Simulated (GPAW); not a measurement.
Runs of GPAW 26.7.0 on SiC (Moissanite). Symmetry: P6_3mc, No. 186, hexagonal system. Conventional cell: a = 3.076 Å, b = 3.076 Å, c = 5.048 Å, α = 90.00°, β = 90.00°, γ = 120.00°. Around Si (site symmetry 3m) lie 4 C at 1.87 to 1.94 Å. Around C (site symmetry 3m) lie 4 Si at 1.87 to 1.94 Å. 

```tsv
task	level	potentials or basis	cell	k mesh	cutoff (eV)	smearing	band path	band points	eigensolver	optimizer	fmax	mesh quality	gap on the mesh (eV)	pressure (GPa)	V0 of scaled cells (Å³/atom)	B0 (GPa)	largest force (eV/Å)
band structure	C09-vdW	GPAW PAW data sets (gpaw-data 1.2.1), pw	as given	7 × 7 × 4	800	fermi-dirac 0.05 eV	GMKGALHA,LM,KH	80	-	-	-	not flagged	-	-	-	-	0.78
band structure	RPBE	the program's PAW data sets (release 1.2.1) made for this functional, pw	as given	7 × 7 × 4	800	fermi-dirac 0.05 eV	GMKGALHA,LM,KH	80	-	-	-	not flagged	-	8.3	-	-	0.78
band structure	WC	PAW data sets generated in the run's folder for this functional, pw	as given	7 × 7 × 4	800	fermi-dirac 0.05 eV	GMKGALHA,LM,KH	60	-	-	-	not flagged	-	(a)	-	-	0.76
equation of state	vdW-DF	GPAW PAW data sets (gpaw-data 1.2.1), pw	as given	7 × 7 × 4	800	fermi-dirac 0.05 eV	-	-	-	-	-	not flagged	-	-	10.83	201	-
equation of state	LDA	PAW data sets generated in the run's folder for this functional, pw	as given	7 × 7 × 4	800	fermi-dirac 0.05 eV	-	-	-	-	-	not flagged	-	-	10.22	230	-
band structure	revPBE	the program's PAW data sets (release 1.2.1) made for this functional, pw	as given	7 × 7 × 4	800	fermi-dirac 0.05 eV	GMKGALHA,LM,KH	100	-	-	-	not flagged	-	7.4	-	-	0.77
band structure	LDA	the program's PAW data sets (release 1.2.1) made for this functional, pw	as given	7 × 7 × 4	800	fermi-dirac 0.05 eV	GMKGALHA,LM,KH	80	-	-	-	not flagged	-	(c)	-	-	0.74
electron localisation function	PBEsol	PAW data sets generated in the run's folder for this functional, pw	as given	5 × 5 × 3	680	fermi-dirac 0.01 eV	-	-	-	-	-	coarse	(b)	1.6	-	-	0.75
relaxation of cell and atoms	OLYP+D4	PAW data sets generated in the run's folder for this functional, pw	relaxed to 5 GPa	7 × 7 × 4	800	fermi-dirac 0.05 eV	-	-	davidson	BFGS	0.01 eV/Å	not flagged	2.59	5.0	-	-	0.01
relaxation of cell and atoms	r2SCAN	GPAW PAW data sets (gpaw-data 1.2.1), pw	relaxed	7 × 7 × 4	800	fermi-dirac 0.05 eV	-	-	-	BFGS	0.02 eV/Å	not flagged	3.01	0.0	-	-	0.02
single point	TB-mBJ	GPAW PAW data sets for LDA (gpaw-data 1.2.1), pw	as given	7 × 7 × 4	800	fermi-dirac 0.05 eV	-	-	-	-	-	not flagged	3.62	-	-	-	-
equation of state	optPBE-vdW	GPAW PAW data sets (gpaw-data 1.2.1), pw	as given	7 × 7 × 4	800	fermi-dirac 0.05 eV	-	-	-	-	-	not flagged	-	-	10.69	208	-
```

Alike in all rows: no spin polarisation.

Q: Fill in the values left out.

A: (a) 1.4; (b) 2.68; (c) -2.8.

Caveats: some runs use coarse meshes; the PAW data sets were made with another functional, which shifts forces and pressure a little (some runs); an odd mesh through Γ misses points on the zone boundary, where band edges often lie (some runs); the cell was scaled at fixed shape and fractional positions, which overstates the stiffness of a crystal with free parameters, most of all of layers and chains (some runs); the real-space grid changes only in steps as the cell moves (some runs); the cutoff is short for stress and forces, so pressures can be off by a GPa or more (some runs); a model potential gives levels but no total energy (some runs).

Runs at the PBE level aren't shown here.

Run times: 12 timed runs behind this (inputs of 4 atoms) took 9.5 s to 11 min of wall time each (median 73 s), on one thread of Arm Neoverse V1. For example: WC band structure, 55 s; LDA band structure, 66 s; TB-mBJ single point, 72 s; LDA equation of state, 2.3 min; vdW-DF equation of state, 2.5 min; r2SCAN cell relaxation, 11 min. Each time covers all that its run computed. The hosts were shared with other jobs, which can slow a run.
